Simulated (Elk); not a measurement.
Semilocal against TB-mBJ bands of TiO2 (I4_1/amd)

```xyz
6
Lattice="-1.8921 1.8921 4.7573 1.8921 -1.8921 4.7573 1.8921 1.8921 -4.7573" Properties=species:S:1:pos:R:3 pbc="T T T"
Ti    0.0000    0.0000    0.0000
Ti    0.0000    1.8921    2.3786
O     0.0000    0.0000    1.9800
O     0.0000    1.8921    4.3586
O     0.0000    1.8921    0.3987
O     0.0000    0.0000    7.5346
```

The conventional cell has a = 3.784 Å, b = 3.784 Å, c = 9.515 Å, α = 90.00°, β = 90.00°, γ = 90.00°. Around Ti (atom 1) lie 6 O at 1.93 to 1.98 Å. O (atom 3) has 3 Ti at 1.93 to 1.98 Å as nearest neighbours.

Unless marked otherwise, the numbers come from LDA, all-electron APW+lo in Elk 11.2.3 with local patches, scalar-relativistic. k mesh 6×6×6, Fermi-Dirac smearing of 0.027 eV, RKmax 7.5. Cell and positions are as listed in the database, not relaxed.

Task: The LDA gap on a 8×8×8 mesh is 2.049 eV. What does the TB-mBJ potential give (8×8×8 mesh)?

Result: 2.912 eV with c = 1.442; the least direct gap is 3.232 eV.

Task: How do the band masses compare? Directions are Cartesian, branches that no parabola fits are left out, and branches are counted from each run's own edge, so equal numbers needn't be the same band.

Result: LDA:

- Band gap: 2.049 eV

```
      side  k a (r.l.u.)  k b (r.l.u.)  k c (r.l.u.)  direction  number  level from edge (eV)  band mass (mₑ)
conduction             0             0             0          z       1                     0            3.74
   valence        -0.375         0.375             0        x+y       2                -0.378           -2.89
```

TB-mBJ:

```
Band gap : 2.912 eV
```

```tsv
side	k a (r.l.u.)	k b (r.l.u.)	k c (r.l.u.)	direction	number	level from edge (eV)	band mass (mₑ)
conduction	0	0	0	z	1	0	4.76
valence	-0.375	0.375	0	x+y	3	-1.12	1.75
```

Limits of these numbers: TB-mBJ has no energy functional, levels alone carry meaning; semilocal gaps are low, and what follows the gap (onsets, screening, light masses) shifts with it; this read-out of Elk was held against a second program or published values on a few crystals only; TB-mBJ tends to narrow bands, so its masses often come out heavy.

Time and hardware: 5 timed runs behind this (inputs of 6 atoms) took 46 s to 2.2 min of wall time each (median 48 s), on 2 threads of Arm Neoverse V1. Launch command: `OMP_NUM_THREADS=2 elk`. The hosts were shared with other jobs.
